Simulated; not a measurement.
## InRh under changes of volume

One of the cells (16.323 Å³/atom); the others are scaled copies at fixed shape and fractional positions:

```
In Rh
1.0
     3.19600    0.00000    0.00000
     0.00000    3.19600    0.00000
     0.00000    0.00000    3.19600
In Rh
1 1
Direct
  0.50000 0.50000 0.50000
  0.00000 0.00000 0.00000
```

- Program: an electronic-structure code
- Functional: PBEsol
- Potentials or basis: JTH PAW
- Cutoff: 9000 eV (not typed: the program's choice for these potentials)
- k mesh: 8 × 8 × 8
- Occupations: fermi-dirac, width 0.05 eV
- Spin: no spin polarisation

```csv
volume (Å³/atom),energy over the lowest point (meV/atom),pressure (GPa)
15.343,27.56,11.0
15.670,9.95,6.4
15.996,1.09,2.4
16.323,0.00,-1.2
16.649,5.78,-4.4
16.976,?,?
17.302,34.77,-9.6
```

Task: What does the run at 16.976 Å³/atom give?

Result: Energy over the lowest point 17.62 meV/atom; pressure -7.1 GPa.

Worked out: A Birch-Murnaghan fit of order 3 (a polynomial in V^(-2/3)) to the other rows has its minimum at 16.21 Å³/atom with B0 = V·E''(V) = 174 GPa and B' = 5.1. It gives 17.61 meV/atom at 16.976 Å³/atom, against the run's 17.62, and -dE/dV = -7.2 GPa, against -7.1.

Energies are extrapolated to zero smearing.

Run times: 7 timed runs behind this (PBEsol single point; inputs of 2 atoms) took 41 to 57 s of wall time each (median 47 s), on 2 threads of Intel Xeon Platinum 8375C (Ice Lake). Launch command: `dft run input.yaml --threads 2 --pin off --max-ram 5632MiB --backend cpu --events-out ev --progress --plain --runs-dir out`. The hosts were shared, and the program was a development build.
